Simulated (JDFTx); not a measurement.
Crystal: TlI.

```
Tl I
1.0
     4.19800    0.00000    0.00000
     0.00000    4.19800    0.00000
     0.00000    0.00000    4.19800
Tl I
1 1
Direct
  0.00000 0.00000 0.00000
  0.50000 0.50000 0.50000
```

Base run:

| Item | Value |
| --- | --- |
| Program | JDFTx 1.7.0 (patched build) |
| Functional | LDA |
| Potentials or basis | PseudoDojo-SR-LDA-0.4.1-standard with smoothed tails |
| Cutoff | 952 eV |
| Density cutoff | 7619 eV |
| k mesh | 6 × 6 × 6 |
| Occupations | fermi-dirac, width 0.05 eV |
| Spin | no spin polarisation |

Its results: band gap on the k mesh 1.47 eV, indirect (least direct gap 1.82 eV); pressure -2.1 GPa.

Q: The run is repeated on the same cell with these changes: functional from LDA to PBEsol; potentials or basis from PseudoDojo-SR-LDA-0.4.1-standard with smoothed tails to PseudoDojo-SR-PBEsol-0.4.1-standard with smoothed tails. What comes out?

A: Band gap on the k mesh 1.52 eV, indirect (least direct gap 1.87 eV); pressure -0.9 GPa.

Caveats: spin-orbit coupling is left out, which as a rule narrows the gap of such compounds by several tenths of an eV; the empty levels aren't tightly converged (some runs).

A k mesh can miss the band edges.

Wall time of the runs with 2 atoms in the input: LDA single point, 47 s; PBEsol single point, 48 s. They ran on 2 threads of Arm Neoverse V1. Launch command: `jdftx -c 2 -i TlI.in -o TlI.out`. Each time covers all that its run computed. The hosts were shared with other jobs, which can slow a run.
